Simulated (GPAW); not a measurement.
# Ni (Im-3m) in GPAW: equation of state with r2SCAN

Aim: the equation of state of Ni with r2SCAN.

Program: GPAW 26.7.0. These are calculated values, not measurements. Logs are shortened: lines on timing, memory, paths and dates and some standing lists are left out, and cuts for length are marked. The log counts tension as positive stress, the text compression.

### 1 Starting point

Symmetry: Im-3m, No. 229, cubic system. Conventional cell: a = 2.767 Å, b = 2.767 Å, c = 2.767 Å, α = 90.00°, β = 90.00°, γ = 90.00°. Ni (site symmetry m-3m) is surrounded by 8 Ni at 2.40 Å.

This isn't the form of Ni at room conditions, which is fcc.

### 2 Equation of state, r2SCAN, collinear spin, ferromagnetic start

Input file run.py:

```python
from ase import Atoms
from ase.eos import EquationOfState
from ase.io import Trajectory
from ase.units import GPa
from gpaw import GPAW, PW

atoms = Atoms(['Ni'],
              cell=[[-1.38371547, 1.38371547, 1.38371547],
                    [1.38371547, -1.38371547, 1.38371547],
                    [1.38371547, 1.38371547, -1.38371547]],
              scaled_positions=[[0.0, 0.0, 0.0]],
              pbc=True)
atoms.set_initial_magnetic_moments([1.0])

traj = Trajectory('eos.traj', 'w')
volumes, energies = [], []
for x in [0.94, 0.96, 0.98, 1.0, 1.02, 1.04, 1.06]:
    a = atoms.copy()
    a.set_cell(atoms.cell * x**(1 / 3), scale_atoms=True)
    calc = GPAW(mode=PW(600),
                xc='MGGA_X_R2SCAN+MGGA_C_R2SCAN',
                kpts={'size': (13, 13, 13), 'gamma': True},
                occupations={'name': 'fermi-dirac', 'width': 0.05},
                nbands=17,
                convergence={'density': 1e-05, 'energy': 1e-05},
                maxiter=150,
                txt=f'eos-{x:.2f}.txt')
    a.calc = calc
    energies.append(a.get_potential_energy(force_consistent=True))
    volumes.append(a.get_volume())
    p = -a.get_stress()[:3].mean() / GPa
    calc.write(f'eos-{x:.2f}.gpw')
    traj.write(a)
    print(f'{x:.2f} {volumes[-1]:10.4f} A^3 {energies[-1]:14.6f} eV {p:9.3f} GPa', flush=True)

v0, e0, B = EquationOfState(volumes, energies, eos='birchmurnaghan').fit()
print(f'V0 = {v0:.4f} A^3, E0 = {e0:.6f} eV, B0 = {B / GPa:.2f} GPa')
```

Potentials or basis: GPAW PAW data sets (gpaw-data 1.2.1), pw.

Run with:

```console
> OMP_NUM_THREADS=1 python run.py
```

The program printed:

```text
__  _  _
 | _ |_)|_||  |
 |__||  | ||/\| - 26.7.0

Input parameters:
  mode=PW(ecut=600.0),
  convergence={'density': 1e-05, 'energy': 1e-05},
  kpts=MonkhorstPack(size=(13, 13, 13), gamma=True),
  maxiter=150,
  nbands=17,
  occupations=Occupations(name='fermi-dirac', width=0.05),
  xc=XC(name='MGGA_X_R2SCAN+MGGA_C_R2SCAN')

Diagonalizing LCAO Hamiltonian
Converting LCAO to pw mode

       Ni

Atoms  # Å, Bohr magnetons
|   | symbol |        x |        y |        z |    initial magnetic moments |
|---|--------|----------|----------|----------|-----------------------------|
| 0 |     Ni | 0.000000 | 0.000000 | 0.000000 | ( 0.0000,  0.0000,  1.0000) |

Unit cell  # Å
| periodic |         x |         y |         z |  lengths |     angles |
|----------|-----------|-----------|-----------|----------|------------|
|      yes | -1.355468 |  1.355468 |  1.355468 | 2.347740 | 109.471221 |
|      yes |  1.355468 | -1.355468 |  1.355468 | 2.347740 | 109.471221 |
|      yes |  1.355468 |  1.355468 | -1.355468 | 2.347740 | 109.471221 |

Number of symmetries: 48
Symmetry operations  # r_c * U_cc + t_c -> r_c
|    | kind |            matrix            |
|----|------|------------------------------|
|  0 |  σ   |  1, 1, 1,  0, 0,-1,  0,-1, 0 |
|  1 |  C4  |  1, 1, 1,  0, 0,-1, -1, 0, 0 |
|  2 |  C2  |  1, 1, 1,  0,-1, 0,  0, 0,-1 |
|  3 |  S6  |  1, 1, 1,  0,-1, 0, -1, 0, 0 |
|  4 |  S6  |  1, 1, 1, -1, 0, 0,  0, 0,-1 |
|  5 |  C4  |  1, 1, 1, -1, 0, 0,  0,-1, 0 |
|  6 |  E   |  1, 0, 0,  0, 1, 0,  0, 0, 1 |
|  7 |  σ   |  1, 0, 0,  0, 1, 0, -1,-1,-1 |
|  8 |  σ   |  1, 0, 0,  0, 0, 1,  0, 1, 0 |
|  9 |  C3  |  1, 0, 0,  0, 0, 1, -1,-1,-1 |
| 10 |  C3  |  1, 0, 0, -1,-1,-1,  0, 1, 0 |
| 11 |  σ   |  1, 0, 0, -1,-1,-1,  0, 0, 1 |
| 12 |  σ   |  0, 1, 0,  1, 0, 0,  0, 0, 1 |
| 13 |  C2  |  0, 1, 0,  1, 0, 0, -1,-1,-1 |
| 14 |  C3  |  0, 1, 0,  0, 0, 1,  1, 0, 0 |
| 15 |  S4  |  0, 1, 0,  0, 0, 1, -1,-1,-1 |
| 16 |  S4  |  0, 1, 0, -1,-1,-1,  1, 0, 0 |
| 17 |  C3  |  0, 1, 0, -1,-1,-1,  0, 0, 1 |
| 18 |  C3  |  0, 0, 1,  1, 0, 0,  0, 1, 0 |
| 19 |  S4  |  0, 0, 1,  1, 0, 0, -1,-1,-1 |
| 20 |  σ   |  0, 0, 1,  0, 1, 0,  1, 0, 0 |
| 21 |  C3  |  0, 0, 1,  0, 1, 0, -1,-1,-1 |
| 22 |  C2  |  0, 0, 1, -1,-1,-1,  1, 0, 0 |
| 23 |  S4  |  0, 0, 1, -1,-1,-1,  0, 1, 0 |
| 24 |  C4  |  0, 0,-1,  1, 1, 1,  0,-1, 0 |
| 25 |  σ   |  0, 0,-1,  1, 1, 1, -1, 0, 0 |
| 26 |  S6  |  0, 0,-1,  0,-1, 0,  1, 1, 1 |
| 27 |  C2  |  0, 0,-1,  0,-1, 0, -1, 0, 0 |
| 28 |  C4  |  0, 0,-1, -1, 0, 0,  1, 1, 1 |
| 29 |  S6  |  0, 0,-1, -1, 0, 0,  0,-1, 0 |
| 30 |  S6  |  0,-1, 0,  1, 1, 1,  0, 0,-1 |
| 31 |  C4  |  0,-1, 0,  1, 1, 1, -1, 0, 0 |
| 32 |  C4  |  0,-1, 0,  0, 0,-1,  1, 1, 1 |
| 33 |  S6  |  0,-1, 0,  0, 0,-1, -1, 0, 0 |
| 34 |  σ   |  0,-1, 0, -1, 0, 0,  1, 1, 1 |
| 35 |  C2  |  0,-1, 0, -1, 0, 0,  0, 0,-1 |
| 36 |  C2  | -1, 0, 0,  1, 1, 1,  0, 0,-1 |
| 37 |  S6  | -1, 0, 0,  1, 1, 1,  0,-1, 0 |
| 38 |  S6  | -1, 0, 0,  0, 0,-1,  1, 1, 1 |
| 39 |  C2  | -1, 0, 0,  0, 0,-1,  0,-1, 0 |
| 40 |  C2  | -1, 0, 0,  0,-1, 0,  1, 1, 1 |
| 41 |  i   | -1, 0, 0,  0,-1, 0,  0, 0,-1 |
| 42 |  S4  | -1,-1,-1,  1, 0, 0,  0, 1, 0 |
| 43 |  C3  | -1,-1,-1,  1, 0, 0,  0, 0, 1 |
| 44 |  C3  | -1,-1,-1,  0, 1, 0,  1, 0, 0 |
| 45 |  σ   | -1,-1,-1,  0, 1, 0,  0, 0, 1 |
| 46 |  S4  | -1,-1,-1,  0, 0, 1,  1, 0, 0 |
| 47 |  C2  | -1,-1,-1,  0, 0, 1,  0, 1, 0 |

BZ-sampling:
  Number of BZ points: 2197
  Number of IBZ points: 84

  Monkhorst-Pack size: [13, 13, 13]
  Monkhorst-Pack shift: [0, 0, 0]

K-points  # in reciprocal-cell coordinates
|     |                                coordinates |     weight |
|-----|--------------------------------------------|------------|
|   0 | (  0.00000000,   0.00000000,   0.00000000) | 0.00045517 |
|   1 | (  0.07692308,   0.00000000,   0.00000000) | 0.00546199 |
|   2 | (  0.07692308,   0.07692308,  -0.07692308) | 0.00273100 |
|   3 | (  0.15384615,   0.00000000,  -0.07692308) | 0.01092399 |
|   4 | (  0.15384615,   0.00000000,   0.00000000) | 0.00546199 |
|   5 | (  0.15384615,   0.07692308,  -0.07692308) | 0.01092399 |
|   6 | (  0.15384615,   0.15384615,  -0.15384615) | 0.00273100 |
|   7 | (  0.23076923,  -0.07692308,  -0.07692308) | 0.00364133 |
|   8 | (  0.23076923,   0.00000000,  -0.07692308) | 0.02184797 |
|   9 | (  0.23076923,   0.00000000,   0.00000000) | 0.00546199 |
| ... |                                            |            |
|  83 | (  0.46153846,   0.46153846,   0.46153846) | 0.00364133 |

Plane wave coefficients: 350
Cutoff: 600.0 eV

Spin-components: 2 (collinear spins)
Bands:           17
Projectors:      6
Spin-degeneracy: 1
Datatype:        complex128

Parallelization:
  kpt:    1
  domain: 1
  band:   1

Density:
  Valence electrons: 16.0
  Components: 2
  Grid points: [14 14 14]
  Charge: 0.0  # |e|

Potential:
  Grid points: [14 14 14]

species:
  Ni:
    name:    Nickel
    Z:       28.0
    valence: 16
    core:    12
    charge:  0.0  # [|e|]
    compensation charges:
      type: gauss
      rc: 0.36  # [Å]
      lmax: 2
    cutoffs:
      filter: 2.14  # [Å]
      core: 1.98  # [Å]
    projectors
    | kind |    occ | energy [eV] | rcut [Å] |
    |------|--------|-------------|----------|
    |   4s |  2.000 |      -5.642 |    1.164 |
    |   3p |  6.000 |     -71.394 |    1.207 |
    |   4p |  0.000 |      -1.226 |    1.207 |
    |   3d |  8.000 |      -8.875 |    1.138 |
    |    s |        |      21.570 |    1.164 |
    |    d |        |      18.337 |    1.138 |

    Using partial waves for Ni as LCAO basis

Reference energy: -41367.998447  # eV

eigensolver:
  PPCG
  Converge bands: occupied
  niter=2

density mixing:
  MSR1-Mixer
  Pratt-step length: 0.05
  Maximum mixing coefficient: 0.75
  Old densities: 10
  SVD Regularization: 0.005
  Good broyden scale: 1.0
  Trust region scale: 1.0
  Backstep threshold: 4.0
  History deletion threshold: 6.0
  Fourier metric: weight=20.0, sigma=0.015

occupation numbers:
  Fermi-Dirac:
    width: 0.0500  # eV

poisson solver:
  ecut: 4800.0  # eV

xc functional:
  name: MGGA_X_R2SCAN+MGGA_C_R2SCAN with 2 nearest neighbor stencil

convergence criteria:
- Maximum integral of absolute [dens]ity change: 1e-05 electrons / valence electron
- Maximum [total energy] change in last 3 cyles: 1e-05 eV / valence electron
- Maximum integral of absolute [eigenst]ate change: 4e-08 eV^2 / valence electron
maximum number of iterations: 150

SCF iterations
|iter     | |      energy | eigst |  dens |  magmom |
|---------|-|-------------|-------|-------|---------|
|iter:   1| |  -13.682606 | -0.01 |       |  +1.0009|
|iter:   2| |  -12.496402 | -1.81 | -1.55 |  +0.9862|
|iter:   3| |  -37.017060 | -0.18 | -1.45 |  -1.9214|
|iter:   4| |  -12.024929 | -0.19 | -0.27 |  +0.9433|
|iter:   5| |  -12.498091 | -2.57 | -1.30 |  +0.9724|
|iter:   6| |  -12.538089 | -3.06 | -1.49 |  +0.8823|
|iter:   7| |  -12.579615 | -3.86 | -1.60 |  +0.8188|
|iter:   8| |  -12.639855 | -2.77 | -1.72 |  +0.7160|
|iter:   9| |  -12.655548 | -4.28 | -1.85 |  +0.7100|
|iter:  10| |  -12.649328 | -5.37 | -1.75 |  +0.7034|
|iter:  11| |  -12.649759 | -4.99 | -1.81 |  +0.6959|
|iter:  12| |  -12.637677 | -3.75 | -1.85 |  +0.6673|
|iter:  13| |  -12.638341 | -4.73 | -2.49 |  +0.6504|
|iter:  14| |  -12.638369 | -5.64 | -2.94 |  +0.6472|
|iter:  15| |  -12.638445c| -5.60 | -3.29 |  +0.6453|
|iter:  16| |  -12.638461c| -7.14 | -4.15 |  +0.6453|
|iter:  17| |  -12.638469c| -7.72c| -4.33 |  +0.6451|
|iter:  18| |  -12.638474c| -7.88c| -4.54 |  +0.6449|
|iter:  19| |  -12.638474c| -7.82c| -5.16c|  +0.6449|

Converged in 19 steps
Energy contributions relative to reference atoms: (reference = -41367.998447)

Energy contributions:
  Kinetic:          19.581232
  Coulomb:         -15.788265
  Zero:              0.061032
  External:          0.000000
  Xc:              -16.487813
  Entropy:          -0.009321
  Spinorbit:         0.000000
  ----------------------------
  Free energy:     -12.643135
  Extrapolated:    -12.638474

dipole moment: (-2.765535, -2.765535, -2.765535)  # |e|*Ang

Total magnetic moment: (0.000000, 0.000000, 0.644947)

Local magnetic moments
|        x |        y |        z |
|----------|----------|----------|
| 0.000000 | 0.000000 | 0.692661 |  # Ni   0

Fermi level: 9.522
Eigenvalues  # (at kpt = [0.000, 0.000, 0.000])
| band index |      eig [eV] | occ [0-1] |      eig [eV] | occ [0-1] |
|------------|---------------|-----------|---------------|-----------|
|          0 |       -56.741 |     1.000 |       -55.583 |     1.000 |
|          1 |       -56.741 |     1.000 |       -55.583 |     1.000 |
|          2 |       -56.741 |     1.000 |       -55.583 |     1.000 |
|          3 |        -0.544 |     1.000 |        -0.822 |     1.000 |
|          4 |         6.572 |     1.000 |         7.739 |     1.000 |
|          5 |         6.572 |     1.000 |         7.739 |     1.000 |
[... 9 lines left out ...]
|         15 |        44.790 |     0.000 |        45.209 |     0.000 |
|         16 |        44.790 |     0.000 |        45.209 |     0.000 |

No gap
No difference between direct/indirect transitions

Stress tensor  # eV/Ang^3
|         x |         y |         z |
|-----------|-----------|-----------|
| -0.127717 |  0.000000 |  0.000000 |
|  0.000000 | -0.127717 | -0.000000 |
|  0.000000 | -0.000000 | -0.127717 |

# Writing to eos-0.94.gpw (mode='')
```

Run time: 6.4 min. Hardware: 1 thread of Intel Xeon 6975P-C (Granite Rapids), shared host; peak memory 0.61 GiB.

Results:

```yaml
Equilibrium_volume: "10.79 Å³/atom (rough: see the caveat)"
Bulk_modulus: 213 GPa (rough)
```

Energy against volume, from the lowest point:
```tsv
volume (Å³/atom)	energy (meV/atom)
9.962	49.31
10.174	26.31
10.385	10.93
10.597	2.40
10.809	0.00
11.021	3.10
11.233	11.13
```

Caveat: the stock nickel data set gives pressures a few GPa off other programs; the PAW data sets were made with another functional, which shifts forces and pressure a little.
